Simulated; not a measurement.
CaMn2P2:

```
Mn Ca P
1.0
     3.79455    0.00000    0.00000
    -1.89728    3.28618    0.00000
     0.00000    0.00000    6.78174
Mn Ca P
2 1 2
Direct
  0.66667 0.33333 0.38335
  0.33333 0.66667 0.61665
  0.00000 0.00000 0.00000
  0.33333 0.66667 0.28199
  0.66667 0.33333 0.71801
```

The cell is a database's computed one.

| Item | Value |
| --- | --- |
| Program | unnamed code |
| Task | relaxation of cell and atoms |
| Functional | RPBE |
| Potentials or basis | built-in PAW |
| Cutoff | 420 eV (not typed: the program's choice for these potentials) |
| k mesh | 8 × 8 × 4 |
| Occupations | fermi-dirac, width 0.05 eV |
| Spin | collinear spin, ferromagnetic start |
| Starting moments | [4.0, 4.0, 0.0, 0.0, 0.0] μB |

At the start: volume 16.91 Å³/atom.

How do energy, volume and symmetry change on relaxing?

It ends after 5 steps and the volume is 17.53 Å³/atom (+3.7 %); space group P-3m1 (No. 164, to 0.05 Å); moment 4.41 μB per cell.

The path:
```
step  energy change (eV)  largest force (eV/Å)  volume (Å³)
   1              0.0000                0.1451        84.57
   2             -0.0185                0.2384        87.01
   3             -0.0278                0.0321        87.59
   4             -0.0279                0.0025        87.66
   5             -0.0286                0.0025        87.66
```

Final structure:
```yaml
crystal:
  lattice:
    - [3.84629, 0.00000, 0.00000]
    - [-1.92315, 3.33099, 0.00000]
    - [0.00000, 0.00000, 6.84223]
  atoms:
    - { symbol: Mn, position: [0.66667, 0.33333, 0.38335] }
    - { symbol: Mn, position: [0.33333, 0.66667, 0.61665] }
    - { symbol: Ca, position: [0.00000, 0.00000, 0.00000] }
    - { symbol: P, position: [0.33333, 0.66667, 0.28168] }
    - { symbol: P, position: [0.66667, 0.33333, 0.71832] }
```

Caveat: the plane-wave basis is chosen anew once the cell has moved, so the energies of steps on either side of that aren't comparable; only a ferromagnetic start was run, and an antiferromagnetic order may lie lower in energy; the PAW data sets come from PBE, with cores solved anew for the run's functional, which leaves a small shift of forces and pressure.

The RPBE cell relaxation behind this (5 atoms in its input) took 26 s of wall time on 2 threads of AMD EPYC 7B13 (Zen 3), with a peak memory of 0.53 GiB. Launch command: `dft run input.yaml --threads 2 --pin off --max-ram 5120MiB --backend cpu --events-out ev --progress --plain --runs-dir out`. The host was shared with other jobs. The program was a development build.
